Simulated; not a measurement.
A crystal relaxed with r2SCAN has space group P4/nmm:1 (No. 129) and a = 4.057 Å, c = 8.817 Å.

```json
{"atom": "La", "site": "2c", "x": "0.5000", "y": "0.0000", "z": "0.1403"}
{"atom": "Xx", "site": "2b", "x": "0.5000", "y": "0.5000", "z": "0.5000"}
{"atom": "Se", "site": "2c", "x": "0.5000", "y": "0.0000", "z": "0.6669"}
{"atom": "O", "site": "2a", "x": "0.5000", "y": "0.5000", "z": "0.0000"}
```

r2SCAN gives a direct gap of 1.84 eV at Γ. HSE06 gives a direct gap of 2.73 eV at Γ. Meshes: r2SCAN 6×6×4, HSE06 4×4×2.

Question: Which element is Xx?
A. Au
B. Ag
C. Li
D. Cu

Answer: D. Xx is Cu: LaCuSeO (started from an entry of an open crystallographic database). Around La lie 4 O at 2.38 Å; around Cu lie 4 Se at 2.51 Å; around Se lie 4 Cu at 2.51 Å; around O lie 4 La at 2.38 Å.

Calculated for a static, non-magnetic cell.

The runs are scalar-relativistic, without spin-orbit coupling.

The meshes of the hybrids are coarse, so their gaps aren't converged to the digits shown.

Cost: 7 timed runs behind this (inputs of 8 atoms) took 7.8 s to 2 min of wall time each (median 37 s), on 4 threads of Arm Neoverse V1. The hosts were shared with other jobs. The program was a development build.
